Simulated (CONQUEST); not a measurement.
# MgS (Niningerite) under changes of volume

One of the cells (17.609 Å³/atom); the others are scaled copies at fixed shape and fractional positions:

```
S Mg
1.0
     3.67929    0.00000    0.00000
     0.00000    3.67929    0.00000
     0.00000    0.00000    5.20330
S Mg
2 2
Direct
  0.00000 0.00000 0.50000
  0.50000 0.50000 0.00000
  0.00000 0.00000 0.00000
  0.50000 0.50000 0.50000
```

| Item | Value |
| --- | --- |
| Program | CONQUEST 1.3 |
| Functional | PBE |
| Potentials or basis | PseudoDojo NC PBE, DZP, grid of 36 × 36 × 60 points |
| k mesh | 7 × 7 × 5 |
| Occupations | fermi-dirac, width 0.05 eV |
| Spin | no spin polarisation |

```tsv
volume (Å³/atom)	energy over the lowest point (meV/atom)	pressure (GPa)	gap on the mesh (eV)
16.553	?	?	?
16.905	33.06	7.2	2.68
17.257	19.03	5.4	2.64
17.609	9.09	3.6	2.60
17.962	2.78	2.1	2.56
18.314	0.00	0.3	2.52
18.666	1.08	-1.1	2.48
```

Problem. What does the run at 16.553 Å³/atom give?

Solution. Energy over the lowest point 50.98 meV/atom; pressure 9.6 GPa; gap on the mesh 2.72 eV.

Worked out: A Birch-Murnaghan fit of order 3 (a polynomial in V^(-2/3)) to the other rows has its minimum at 18.39 Å³/atom with B0 = V·E''(V) = 84 GPa (rough, since the energies scatter). It gives 50.86 meV/atom at 16.553 Å³/atom, against the run's 50.98, and -dE/dV = 9.0 GPa, against 9.6. A straight line through the other rows of the gap, of slope -2.02 eV per unit of ln V, extrapolates to 2.72 eV, against the run's 2.72.

Energies are extrapolated to zero smearing.

Caveats: an odd mesh through Γ misses points on the zone boundary, where band edges often lie; the basis of atomic orbitals isn't converged, which shifts pressures, moduli and gaps; the run breaks the cell's symmetry a little (some runs).

Cost: 7 timed runs behind this (PBE equation of state) took 28 to 33 s of wall time each (median 32 s), on one thread of Intel Xeon 6975P-C (Granite Rapids). Launch command: `Conquest`. The hosts were shared with other jobs.
